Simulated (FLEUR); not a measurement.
Au: equation of state with PBEsol

The system is Au.

```
CELL_PARAMETERS angstrom
-1.65727 1.65727 1.65727
1.65727 -1.65727 1.65727
1.65727 1.65727 -1.65727
ATOMIC_POSITIONS crystal
Au 0.00000 0.00000 0.00000
```

This isn't the form of Au at room conditions, which is fcc.

- Program: FLEUR MaX-R8.1 (later development tree)
- Task: equation of state
- Functional: PBEsol
- Potentials or basis: all-electron
- Basis: FLAPW
- Kmax: 4.1 1/bohr
- k mesh: 11 × 11 × 11
- Occupations: fermi-dirac, width 0.05 eV
- Spin: no spin polarisation
- Gmax: 12.7 1/bohr
- Muffin-tin radii: Au 2.46 bohr
- lmax: Au 10
- lnonsphr: Au 10
- Local orbitals a species: Au 5

| Property | Result |
| --- | --- |
| Equilibrium volume | 17.10 Å³/atom (rough: see the caveat) |
| Bulk modulus | 169 GPa (rough) |

Energy against volume, from the lowest point:
| volume (Å³/atom) | energy (meV/atom) |
| --- | --- |
| 17.115 | 0.00 |
| 17.479 | 4.22 |
| 17.843 | 15.59 |
| 18.207 | 33.05 |
| 18.571 | 55.63 |
| 18.935 | 82.59 |
| 19.299 | 113.66 |

Caveat: the minimum lies near or beyond the end of the volumes run. Spin-orbit coupling is left out, which matters for the levels of Au.
